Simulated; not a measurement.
## K4GdMg3F12: frames of a relaxation, Gd_Mg, charge +0, atoms relaxed at the host's cell

Computed with a plane-wave PAW code (scalar-relativistic, PAW set soft_2): PBE+U (Gd 3 eV), collinear spin, 420 eV cutoff, k-mesh 2×2×2 shifted by half a step.

Positions in Å and forces in eV/Å; free energies count from the last frame.

```
20
Lattice="-4.054 4.054 4.054 4.054 -4.054 4.054 4.054 4.054 -4.054" Properties=species:S:1:pos:R:3:forces:R:3 pbc="T T T" step=1 dE=1.777eV
K     2.027    2.027    2.027    0.000    0.000    0.000
K     2.027    2.027   -2.027    0.000    0.000    0.000
K     2.027   -2.027    2.027    0.000    0.000    0.000
K    -2.027    2.027    2.027    0.000    0.000    0.000
Gd    0.000    0.000    4.054    0.000    0.000    0.000
Mg    0.000    0.000    0.000    0.000    0.000    0.000
Mg    4.054    0.000    0.000    0.000    0.000    0.000
Mg    0.000    4.054    0.000    0.000    0.000    0.000
F     0.000    2.027    0.000    0.000    0.000    0.000
F     0.000    2.027    4.054    0.000    3.718    0.000
F     0.000    6.081    0.000    0.000    0.000    0.000
F     4.054    2.027    0.000    0.000   -3.718    0.000
F     0.000    4.054    2.027    0.000    0.000    0.000
F     4.054    0.000    2.027    0.000    0.000    0.000
F     0.000    0.000    2.027    0.000    0.000   -3.718
F     0.000    0.000    6.081    0.000    0.000    3.718
F     2.027    0.000    0.000    0.000    0.000    0.000
F     2.027    0.000    4.054    3.718    0.000    0.000
F     2.027    4.054    0.000   -3.718    0.000    0.000
F     6.081    0.000    0.000    0.000    0.000    0.000
```

```
20
Lattice="-4.054 4.054 4.054 4.054 -4.054 4.054 4.054 4.054 -4.054" Properties=species:S:1:pos:R:3:forces:R:3 pbc="T T T" step=2 dE=0.270eV
K     2.027    2.027    2.027    0.000    0.000    0.000
K     2.027    2.027   -2.027    0.000    0.000    0.000
K     2.027   -2.027    2.027    0.000    0.000    0.000
K    -2.027    2.027    2.027    0.000    0.000    0.000
Gd    0.000    0.000    4.054    0.000    0.000    0.000
Mg    0.000    0.000    0.000    0.000    0.000    0.000
Mg    4.054    0.000    0.000    0.000    0.000    0.000
Mg    0.000    4.054    0.000    0.000    0.000    0.000
F     0.000    2.027    0.000    0.000    0.000    0.000
F     0.000    2.126    4.054    0.000    1.394    0.000
F     0.000    6.081    0.000    0.000    0.000    0.000
F     4.054    1.928    0.000    0.000   -1.394    0.000
F     0.000    4.054    2.027    0.000    0.000    0.000
F     4.054    0.000    2.027    0.000    0.000    0.000
F     0.000    0.000    1.928    0.000    0.000   -1.394
F     0.000    0.000    6.180    0.000    0.000    1.394
F     2.027    0.000    0.000    0.000    0.000    0.000
F     2.126    0.000    4.054    1.394    0.000    0.000
F     1.928    4.054    0.000   -1.394    0.000    0.000
F     6.081    0.000    0.000    0.000    0.000    0.000
```

```
20
Lattice="-4.054 4.054 4.054 4.054 -4.054 4.054 4.054 4.054 -4.054" Properties=species:S:1:pos:R:3:forces:R:3 pbc="T T T" step=4 dE=0.000eV
K     2.027    2.027    2.027    0.000    0.000    0.000
K     2.027    2.027   -2.027    0.000    0.000    0.000
K     2.027   -2.027    2.027    0.000    0.000    0.000
K    -2.027    2.027    2.027    0.000    0.000    0.000
Gd    0.000    0.000    4.054    0.000    0.000    0.000
Mg    0.000    0.000    0.000    0.000    0.000    0.000
Mg    4.054    0.000    0.000    0.000    0.000    0.000
Mg    0.000    4.054    0.000    0.000    0.000    0.000
F     0.000    2.027    0.000    0.000    0.000    0.000
F     0.000    2.191    4.054    0.000   -0.006    0.000
F     0.000    6.081    0.000    0.000    0.000    0.000
F     4.054    1.863    0.000    0.000    0.006    0.000
F     0.000    4.054    2.027    0.000    0.000    0.000
F     4.054    0.000    2.027    0.000    0.000    0.000
F     0.000    0.000    1.863    0.000    0.000    0.006
F     0.000    0.000    6.245    0.000    0.000   -0.006
F     2.027    0.000    0.000    0.000    0.000    0.000
F     2.191    0.000    4.054   -0.006    0.000    0.000
F     1.863    4.054    0.000    0.006    0.000    0.000
F     6.081    0.000    0.000    0.000    0.000    0.000
```

Caveats: a carrier lies in a band of the host or at its edge, so the energy may hold band filling; bands were filled unevenly over the k points at some point of the run; open f or d shells may hold a state above the lowest.

Cost: 5 timed runs behind this took 1.9 to 22 s of wall time each (median 5.6 s), on 8 threads of Arm Neoverse N1. For example: PBE single point (20 atoms), 2.1 s; PBE cell relaxation (5 atoms), 5.6 s; PBE phonon run, 15 s; PBE+U relaxation (20 atoms), 22 s. Launch command: `dft run input.yaml --threads 8 --pin off --max-ram 14336MiB --backend cpu --events-out ev --progress --plain --runs-dir out`. Each time covers all that its run computed. The machines were shared with other jobs. The program was a development build.
